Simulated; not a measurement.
CuPd (Skaergaardite):

```
CELL_PARAMETERS angstrom
2.98800 0.00000 0.00000
0.00000 2.98800 0.00000
0.00000 0.00000 2.98800
ATOMIC_POSITIONS crystal
Pd 0.50000 0.50000 0.50000
Cu 0.00000 0.00000 0.00000
```

```yaml
Program: an electronic-structure code
Task: relaxation of cell and atoms
Functional: PBEsol
Potentials_or_basis: all-electron LAPW, scalar-relativistic
Basis_error_allowed: 0.001 eV/atom
k_mesh: 9 × 9 × 9
Occupations: fermi-dirac, width 0.05 eV
Spin: no spin polarisation
```

At the start: volume 13.34 Å³/atom.

Problem. Where does the relaxation end?

Solution. Over 4 steps the energy falls by 5.1 meV/atom and the volume is 12.99 Å³/atom (-2.6 %); space group Pm-3m (No. 221, to 0.05 Å).

The path:
```
step  energy change (eV)  largest force (eV/Å)  volume (Å³)
   1              0.0000                0.0000        26.68
   2             -0.0102                0.0000        25.97
   3             -0.0102                0.0000        25.98
   4             -0.0102                0.0000        25.98
```

Final structure:
```
Pd Cu
1.0
     2.96184    0.00000    0.00000
     0.00000    2.96184    0.00000
     0.00000    0.00000    2.96184
Pd Cu
1 1
Direct
  0.50000 0.50000 0.50000
  0.00000 0.00000 0.00000
```

The PBEsol cell relaxation behind this (2 atoms in its input) took 36 s on one thread of Arm Neoverse V1, with a peak memory of 0.34 GiB. Command: `dft run input.yaml --threads 1 --pin off --max-ram 3072MiB --backend cpu --events-out ev --progress --plain --runs-dir out`. The host was shared, and the program was a development build.
